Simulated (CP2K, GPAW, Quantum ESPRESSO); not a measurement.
## Cost and result for the bulk modulus of MnSe

```
Se Mn
1.0
     0.00000    2.91000    2.91000
     2.91000    0.00000    2.91000
     2.91000    2.91000    0.00000
Se Mn
1 1
Direct
  0.75000 0.75000 0.75000
  0.00000 0.00000 0.00000
```

```tsv
rung	level	program and potentials	cutoff (eV)	k mesh	smearing	core time	chip	bulk modulus (GPa)	notes
GGA + dispersion	PBEsol+D4	GPAW, PAW data sets generated for this functional	600	6 × 6 × 6	fermi-dirac 0.05	-	Intel Xeon 6975P-C Granite Rapids	(a)	moment up to 4.96 μB a cell
GGA + dispersion	PBEsol+D3(zero damping)	GPAW, PAW data sets generated for this functional	600	6 × 6 × 6	fermi-dirac 0.05	-	Arm Neoverse V2	53.5	moment up to 4.96 μB a cell
GGA + dispersion	BLYP+D3(BJ)	GPAW, PAW data sets generated for this functional	600	6 × 6 × 6	fermi-dirac 0.05	-	Arm Neoverse V1	47.4	moment up to 4.91 μB a cell
GGA + dispersion	BLYP+D4	GPAW, PAW data sets generated for this functional	600	6 × 6 × 6	fermi-dirac 0.05	-	Arm Neoverse V1	(b)	moment up to 4.91 μB a cell
LDA	LDA	CP2K, GTH_POTENTIALS Se GTH-PADE-q6, Mn GTH-PADE-q15; TZVP-MOLOPT-PBE-GTH basis	-	8 × 8 × 8	fermi-dirac 0.01	-	Arm Neoverse V2	53.2	atomic basis
GGA	PBEsol	Quantum ESPRESSO, PseudoDojo 0.4.1 SR PBEsol standard	1306	8 × 8 × 8	fermi-dirac 0.05	16 min	Arm Neoverse V2	45.0	moment up to 4.98 μB a cell
```

Times are single runs on shared hosts, so they are rough; meshes, cutoffs and the tasks' sizes weigh on the time. Task: equation of state. All rows: collinear spin, ferromagnetic start. Smearing widths are in eV. The cell comes from a database and isn't always the measured one. For a metal such meshes aren't converged. Meshes differ between rows, which moves values too. Meshes are those of the run's cell of 2 atoms unless a note names another. Runs on faulty files, with rough fits or with known faults for this quantity aren't shown. PBE isn't shown for this crystal. No row holds spin-orbit coupling.

Task: Estimate the values left out from the other rows.

Result: (a) 47.5 GPa; (b) 42.4 GPa.

The version of Quantum ESPRESSO was 7.5.
